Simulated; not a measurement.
**PdPt: the effect of functional**

The system is PdPt.

```
CELL_PARAMETERS angstrom
1.38340 0.79871 4.56037
-1.38340 0.79871 4.56037
0.00000 -1.59741 4.56037
ATOMIC_POSITIONS crystal
Pt 0.50000 0.50000 0.50000
Pd 0.00000 0.00000 0.00000
```

The cell comes from a database or a generator and needn't be the stable form of this composition.

Alike in all runs:

| Property | Result |
| --- | --- |
| Program | unnamed code |
| Task | relaxation of cell and atoms |
| Potentials or basis | built-in PAW |
| Cutoff | 420 eV (not typed: the program's choice for these potentials) |
| k mesh | 11 × 11 × 11 |
| Occupations | fermi-dirac, width 0.05 eV |
| Spin | no spin polarisation |

Each run relaxes the cell or the atoms first.

```tsv
functional	relaxed volume (Å³/atom)	relaxed volume (Å³/atom)
LDA	14.41	14.41
PBE	15.42	15.42
PBEsol	14.74	14.74
RPBE	15.76	15.76
revPBE	15.66	15.66
BLYP	?	?
```

What does the run with functional BLYP give?

Relaxed volume 16.41 Å³/atom; relaxed volume 16.41 Å³/atom.

Caveats: the plane-wave basis is chosen anew once the cell has moved, so the energies of steps on either side of that aren't comparable; the PAW data sets come from PBE, with cores solved anew for the run's functional, which leaves a small shift of forces and pressure (some runs).

Wall time of the runs with 2 atoms in the input: BLYP cell relaxation, 14 s; revPBE cell relaxation, 14 s; RPBE cell relaxation, 14 s; PBEsol cell relaxation, 14 s; LDA cell relaxation, 16 s; PBE cell relaxation, 16 s. They ran on 2 threads of Arm Neoverse V2. The times give a sense of scale, and aren't a controlled comparison. The hosts were shared, and the program was a development build.
